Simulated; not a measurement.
# LaSb: elastic constants from stress and strain

```
CELL_PARAMETERS angstrom
0.00000 3.28119 3.28119
3.28119 0.00000 3.28119
3.28119 3.28119 0.00000
ATOMIC_POSITIONS crystal
La 0.00000 0.00000 0.00000
Sb 0.50000 0.50000 0.50000
```

Atom numbers follow the list: La1, Sb2.

The cell is the one relaxed in the Materials Project (mp-1065), not relaxed further here; entries there can be hypothetical.

No spin–orbit coupling, which matters for the heavy atoms here.

These are results of DFT, r2SCAN, all-electron LAPW, scalar-relativistic, not measurements.

Numerical set-up: a Γ-centred 9×9×9 k mesh, Fermi–Dirac smearing of 0.05 eV, basis error target 0.25 meV/atom, no spin polarisation.

The unstrained cell is at 0.04 GPa. Large strains and very small stresses are left out. Each strain is applied once, with fractional coordinates held (clamped ions), and σ below is the change of stress, positive in tension. One finite strain gives stress–strain coefficients at this pressure with an error of the order of the strain times third-order constants, a few per cent for each per cent of strain. In a metal the k mesh adds noise of tens of per cent to soft shears.

Task: Estimate the stiffness probed by this change, and the stress that it gives: z strained by -1 % at fixed volume.

Result: σzz − σxx = -1.78 GPa and εzz − εxx = -0.0150, so C11 − C12 = (σzz − σxx)/(εzz − εxx) = 118 GPa.

Task: Estimate the stiffness probed by this change, and the stress that it gives: xy engineering shear strain of +4 %.

Result: σxy = 0.88 GPa and γxy = 2εxy = 0.0400, so C44 (clamped ions) = σxy/γxy = 22 GPa.

Task: Scaling the volume by 0.9800 and 1.0200 gives 1.20 GPa and -1.01 GPa. Combine this with the best C11 − C12 to estimate C11 and C12.

Result: B = −ΔP/Δln V = 55.3 GPa = (C11 + 2 C12)/3; with C11 − C12 = 118.2 GPa, C11 = B + (2/3)(C11 − C12) = 134 GPa and C12 = B − (C11 − C12)/3 = 16 GPa.

Time and hardware: 5 timed runs behind this (inputs of 2 atoms) took 32 to 90 s of wall time each (median 56 s), on one thread of Arm Neoverse V1 (where recorded). Some hosts were shared with other jobs. The program was a development build.
